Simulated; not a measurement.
## CaS (Oldhamite): the effect of functional

CaS (Oldhamite):

```
Ca S
1.0
     0.00000    2.80458    2.80458
     2.80458    0.00000    2.80458
     2.80458    2.80458    0.00000
Ca S
1 1
Cartesian
  0.0000 0.0000 0.0000
  2.8046 2.8046 2.8046
```

The cell isn't the ideal one: volume scaled by 0.96.

Alike in all runs:

```yaml
Program: an electronic-structure code
Task: single point
Potentials_or_basis: built-in PAW
k_mesh: 8 × 8 × 8
Occupations: fermi-dirac, width 0.05 eV
Spin: no spin polarisation
```

**Question.** One run gave: gap on the mesh 2.04 eV; pressure -1.6 GPa. Which functional did it use?
A. LDA
B. r2SCAN
C. PBEsol

**Answer.** A.

| functional | cutoff | gap on the mesh (eV) | pressure (GPa) |
| --- | --- | --- | --- |
| LDA | 420 eV (not typed: the program's choice for these potentials) | 2.04 | -1.6 |
| PBEsol | 420 eV (not typed: the program's choice for these potentials) | 2.12 | 0.8 |
| r2SCAN | 500 eV (not typed: the program's choice for these potentials) | 2.69 | 3.1 |

Caveats: the PAW data sets come from PBE, with cores solved anew for the run's functional, which leaves a small shift of forces and pressure.

A k mesh can miss the band edges.

Runs at the PBE level aren't shown here.

Wall times with 2 atoms in the input: LDA single point, 0.59 s; PBEsol single point, 0.79 s; r2SCAN single point, 1.7 s. They ran on 2 threads of Arm Neoverse V2. The times give a sense of scale, and aren't a controlled comparison. The hosts were shared, so the times are rough. The program was a development build.
